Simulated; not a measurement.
## Trial inputs on CaSi₂Pd₂

All trials start from this input:

```yaml
crystal:
  lattice:
    - [-2.0992535536, 2.0992535536, 4.938489343]
    - [2.0992535536, -2.0992535536, 4.938489343]
    - [2.0992535536, 2.0992535536, -4.938489343]
  atoms:
    - { symbol: Ca, position: [0.0, 0.0, 0.0] }
    - { symbol: Si, position: [0.37880292, 0.37880292, 0.0] }
    - { symbol: Si, position: [0.62119708, 0.62119708, 0.0] }
    - { symbol: Pd, position: [0.25, 0.75, 0.5] }
    - { symbol: Pd, position: [0.75, 0.25, 0.5] }
basis:
  ecutwfc: 420
kpoints:
  mp_grid: { grid: [6, 6, 6] }
hamiltonian:
  xc: pbe
scf:
  occupations: { method: gaussian, width: 0.1 }
output:
  forces: true
  stress: true
  eigenvalues: true
```

Command:

```bash
dft run input.yaml --threads 1 --pin off --max-ram 1331MiB --backend cpu --events-out ev --progress --plain --runs-dir out
```

The run converges in 7 SCF iterations on 30 irreducible k-points: pressure 1.95 GPa, largest force 0.012 eV/Å, no gap.

These settings were drawn at random to show what each does; none of the numbers is a converged property of the crystal. Each trial's input is given as a difference from the reference's; energies are extrapolated to zero smearing where there is one, and pressure is positive in compression. Charged cells sit in a uniform background, and their pressures hang on that convention.

Trial 1:

```diff
+total_charge: 0.1
 basis:
-  ecutwfc: 420
+  ecutwfc: "15 Ha"
 kpoints:
-  mp_grid: { grid: [6, 6, 6] }
+  mp_grid: { grid: [3, 4, 2], shift: [0.5, 0.5, 0.5] }
 hamiltonian:
+  dispersion: d4
```

What does the program give?

The run converges in 7 SCF iterations on 12 irreducible k-points: pressure -0.82 GPa (with the neutralising background of the charged cell), largest force 0.296 eV/Å, no gap. It warns that the cutoff lies under the recommended one, 420 eV for these potentials; that the mesh lowers the symmetry.

Trial 2:

```diff
 basis:
-  ecutwfc: 420
+  ecutwfc: 200
 kpoints:
-  mp_grid: { grid: [6, 6, 6] }
+  mp_grid: { grid: [6, 1, 1] }
 scf:
-  occupations: { method: gaussian, width: 0.1 }
+  occupations: { method: methfessel_paxton, width: 0.36 }
+  mixing: { algorithm: msr1, beta: 0.76, ndim: 2 }
+  initial_density: { chi_scale: 0, normalization: atom }
+  max_iter: 77
```

What does the program give?

The run converges in 15 SCF iterations on 4 irreducible k-points: energy 5.13 eV per atom above the reference, pressure 5.75 GPa (unreliable at so low a cutoff), largest force 0.936 eV/Å (unreliable too). It warns that the cutoff lies under the recommended one, 420 eV for these potentials; that the mesh lowers the symmetry.

Wall time of the runs with 5 atoms in the input: PBE+D4 single point, 5.3 s; PBE single point (2 runs), 2.8 to 12 s each. They ran on one thread (processor not recorded). This isn't a like-for-like benchmark. The program was a development build.
